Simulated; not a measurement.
SiO₂: a ladder of calculations

Cell of run 1: a computed structure from the Materials Project (it need not be an observed phase), taken as it stands.

Space group R-3:H (No. 148); a = 12.4918, c = 7.1126 Å, γ = 120.00°.

```csv
site,Wyckoff,site symmetry,x,y,z
Si,18f,1,0.5853,0.6860,0.6290
O7,18f,1,0.9604,0.6065,0.5766
O8,18f,1,0.4386,0.1995,0.3956
```

One atom of each set is listed; the run and its k-mesh use a cell of 18 atoms with edges of 7.59, 7.59, 7.59 Å.

Relaxed positions (PBE, cell held):

Si (0.5863, 0.6878, 0.6254)
O7 (0.9561, 0.6036, 0.5843)
O8 (0.4386, 0.1972, 0.3989)

All runs are DFT with the program (plane waves and PAW, scalar-relativistic unless spin–orbit coupling is named, Γ-centred meshes, Fermi–Dirac smearing where given) in this cell.

Run 1: PBE, gradients read without the response of the cores, atoms as given; 420 eV, 4×4×4 k-points, smearing 0.02 eV.
Run 2: PBE, gradients read without the response of the cores, atoms relaxed; 420 eV, 4×4×4 k-points, smearing 0.02 eV.
Run 3: r2SCAN, gradients read without the response of the cores, at the relaxed atoms; 500 eV, 4×4×4 k-points, smearing 0.02 eV.
Run 4: PBE, gradients read without the response of the cores, at the relaxed atoms; 300 eV, 4×4×4 k-points, smearing 0.02 eV; this cutoff lies below the one recommended for these PAW files.

| run | Si V_zz (η) | O7 V_zz (η) | O8 V_zz (η) |
| --- | --- | --- | --- |
| 1 | -0.75 (0.26) | 9.75 (0.14) | 9.62 (0.18) |
| 2 | ? | ? | ? |
| 3 | -0.62 (0.07) | 9.88 (0.17) | 9.77 (0.23) |
| 4 | -0.66 (0.11) | 9.51 (0.17) | 9.39 (0.23) |

V_zz in 10²¹ V/m².

(1) Estimate the row of run 2.

## Answers

(1) Si: -0.64 (0.10); O7: 9.95 (0.17); O8: 9.83 (0.22). It lies nearest to run 3, from whose tensors on these sites it differs by 0.10 at most (largest principal value of the difference, on O7). Taken one at a time, the cutoff moves the tensors on these sites by up to 0.44 (largest principal value of the change, on O8), the positions of the atoms (as given or relaxed) by 0.39 (O8), the functional (r2SCAN with its higher cutoff) by 0.10 (O7).

In runs 1, 3 the atoms aren't at the calculated equilibrium (largest force 0.31, 0.33 eV/Å).

Cost: 4 timed runs behind this (inputs of 18 atoms) took 7.9 to 34 s of wall time each, on one thread of AMD EPYC 9R14 (Zen 4). Launch command: `dft run input.yaml --threads 1 --pin off --max-ram 3072MiB --backend cpu --events-out ev --progress --plain --runs-dir out`. The hosts were shared with other jobs. The program was a development build.
